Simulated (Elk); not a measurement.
## Deep levels in Sc

```xyz
2
Lattice="3.2912 0.0000 0.0000 -1.6456 2.8503 0.0000 0.0000 0.0000 5.3326" Properties=species:S:1:pos:R:3 pbc="T T T"
Sc    0.0000    1.9002    1.3331
Sc    1.6456    0.9501    3.9994
```

Atom numbers follow the list: Sc1, Sc2.

The cell is the one relaxed in the Materials Project (mp-67), not relaxed further here; entries there can be hypothetical.

Runs of this kind can end on a higher state of the open shell or of the magnetic order, so this needn't be the ground state of the method.

Method: Elk 11.2.3 with local patches, DFT, PBE, all-electron APW+lo, Dirac cores, scalar-relativistic bands.

Settings: a Γ-centred 12×12×6 k mesh, Fermi–Dirac smearing of 0.0272 eV, R·Kmax = 8 on the mean sphere radius, lmax = 10, spin-polarised from start moments Sc1 up, Sc2 up, ending with a cell moment of 0.82 μB; no run of a second program bears this one out, and levels, gaps and moments can depend on Elk's basis and start.

Levels are Kohn–Sham eigenvalues in eV below the Fermi level. Cores are solved by the Dirac equation on point nuclei, without Breit or QED terms; the bands are scalar-relativistic. These are initial-state values: measured binding energies are usually larger (except deep s levels of the heaviest atoms), while splittings and shifts carry over better.

Problem. List the core levels of Sc1.

Solution. 1s 4391.0, 2s 468.64, 2p1/2 385.66, 2p3/2 381.02.

Problem. What are the spin–orbit splittings of the core shells of Sc1?

Solution. 2p 4.6 eV.

Run time: the Elk run behind this (2 atoms in its input) took 3 min of wall time on one thread (processor not recorded).
